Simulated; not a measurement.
How far is PAW off for HfH$_{2}$?

```
Hf H
1.0
    -1.73900    1.73900    2.18050
     1.73900   -1.73900    2.18050
     1.73900    1.73900   -2.18050
Hf H
1 2
Cartesian
  0.0000 0.0000 0.0000
  0.0000 1.7390 1.0902
  1.7390 0.0000 1.0902
```

Atoms are numbered in the order listed.

The cell is COD entry 2310961, as deposited and not checked against the literature; nothing was relaxed.

Spin–orbit coupling is left out, though it moves levels of the heavy atoms by tenths of an eV or more.

Levels of theory: DFT, PBE, PAW with the program's default frozen-core files, scalar-relativistic; DFT, PBE, all-electron PAW with datasets made for the crystal, scalar-relativistic; DFT, PBE, all-electron LAPW, scalar-relativistic.

For PAW: a Γ-centred 12×12×12 k mesh, Fermi–Dirac smearing of 0.03 eV, cutoff 420 eV, no spin polarisation. The crystal-made all-electron datasets (AE datasets) take a cutoff of 420 eV at this cell. LAPW targets a basis error of 0.5 meV/atom. The runs share mesh, smearing and spin set-up. Plane-wave (PAW) pressures include the program's estimate of the Pulay term.

Stress and pressure are positive in compression.

No spin–orbit coupling: at heavy atoms the gradients can be off by tens of per cent for that reason.

In a metal, gradients converge slowly with the k mesh: the values move by tens of per cent from one mesh to another, at times in sign, so only the comparison on one mesh counts.

Levels count from the Fermi level.

| quantity | PAW | AE datasets | LAPW |
| --- | --- | --- | --- |
| pressure (GPa) | -0.49 | -0.48 | -0.48 |
| stress xx (GPa) | -0.03 | -0.02 | -0.02 |
| stress zz (GPa) | -1.40 | -1.38 | -1.38 |
| highest filled level at X (eV) | -4.134 | -4.134 | -4.134 |
| lowest empty level at X (eV) | 3.926 | 3.927 | 3.927 |
| highest filled level at Γ (eV) | -0.476 | -0.477 | -0.477 |
| lowest empty level at Γ (eV) | 0.337 | 0.337 | 0.337 |
| highest filled level at S0 (eV) | -3.323 | -3.323 | -3.323 |
| lowest empty level at S0 (eV) | 2.716 | 2.717 | 2.717 |
| field gradient Vzz at Hf1 (10²¹ V/m²) | -3.13 | -3.25 | – |

PAW's pressure differs from the LAPW value by about 0.01 GPa or less. Datasets made for the crystal and LAPW share parts of one code, so their agreement isn't an independent check.

Time and hardware: 3 timed runs behind this (inputs of 3 atoms) needed 23 to 38 s of wall time each, on one thread (processor not recorded). The program was a development build.
